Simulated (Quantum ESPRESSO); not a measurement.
Input of a Quantum ESPRESSO 7.5 run:

File pw.in:

```
&CONTROL
  calculation = 'scf'
  prefix = 'pwscf'
  outdir = './tmp'
  pseudo_dir = './pseudo'
  tprnfor = .true.
  tstress = .true.
  disk_io = 'nowf'
/
&SYSTEM
  ibrav = 0
  nat = 3
  ntyp = 2
  ecutwfc = 70
  nbnd = 20
  occupations = 'smearing'
  smearing = 'fd'
  degauss = 0.00367493
/
&ELECTRONS
  conv_thr = 6d-10
  electron_maxstep = 120
  mixing_beta = 0.5
/
ATOMIC_SPECIES
Sn   118.7100 Sn_ONCV_PBE-1.2.upf
S     32.0600 S_ONCV_PBE-1.2.upf
CELL_PARAMETERS angstrom
   3.6390000000    0.0000000000    0.0000000000
  -1.8195000000    3.1514664444    0.0000000000
   0.0000000000    0.0000000000    5.8680000000
ATOMIC_POSITIONS crystal
Sn     0.0000000000    0.0000000000    0.0000000000
S      0.6666666667    0.3333333333    0.7500000000
S      0.3333333333    0.6666666667    0.2500000000
K_POINTS automatic
5 5 3 0 0 0
```

Potentials or basis: SG15 PBE 1.2.

The run is started by

```sh
$ OMP_NUM_THREADS=1 mpirun -n 2 pw.x -nk 2 -in pw.in > pw.out
```

**Question.** Predict the largest force.

**Answer.** 0.221 eV/Å.

**Question.** Predict the pressure.

**Answer.** 4.4 GPa.

**Question.** Predict the band gap on the k mesh.

**Answer.** 1.45 eV, indirect (least direct gap 1.94 eV).

Forces in eV/Å, atoms in the order of the input:
```
Sn   0.000  0.000  0.000
S    0.000  0.000 -0.221
S    0.000  0.000  0.221
```

Caveat: spin-orbit coupling is left out, which moves the levels of the heavy elements; an odd mesh through Γ misses points on the zone boundary, where band edges often lie; this functional lacks dispersion, which binds the layers, so the pressure and a relaxed spacing across them are unreliable.

The PBE single point behind this (3 atoms in its input) needed 11 s of wall time on 2 MPI ranks of Arm Neoverse V1. The host was shared, so the time is rough.
